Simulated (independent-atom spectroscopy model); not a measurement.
## Microprobe k-ratios of SnTePbSe

Material: SnTePbSe, density 6.98 g/cm³ (from a DFT-relaxed cell). Simulated microprobe data: single-scattering Monte Carlo (8000 tracks, Dirac elastic cross sections, Joy-Luo stopping), k-ratios against notional pure-element standards, absorption on the way out, no fluorescence or Coster-Kronig feeding. H to Be give no line.

Beam 15 keV at normal incidence, take-off angle 40°.

```
 line  mass share (%)  k-ratio  k / mass fraction  escaping fraction  mean depth (nm)
Sn Lα            22.3    0.205               0.92               0.80              230
Te Lα            24.0    0.217               0.91               0.83              230
Pb Mα            38.9    0.339               0.87               0.74              250
Se Lα            14.8    0.103               0.69               0.47              260
```

Run: 0.64 s of CPU time on 1 thread of Intel(R) Xeon(R) Processor @ 2.60GHz (shared host), peak memory 0.87 GiB. The time includes the standards where they had not yet been cached.
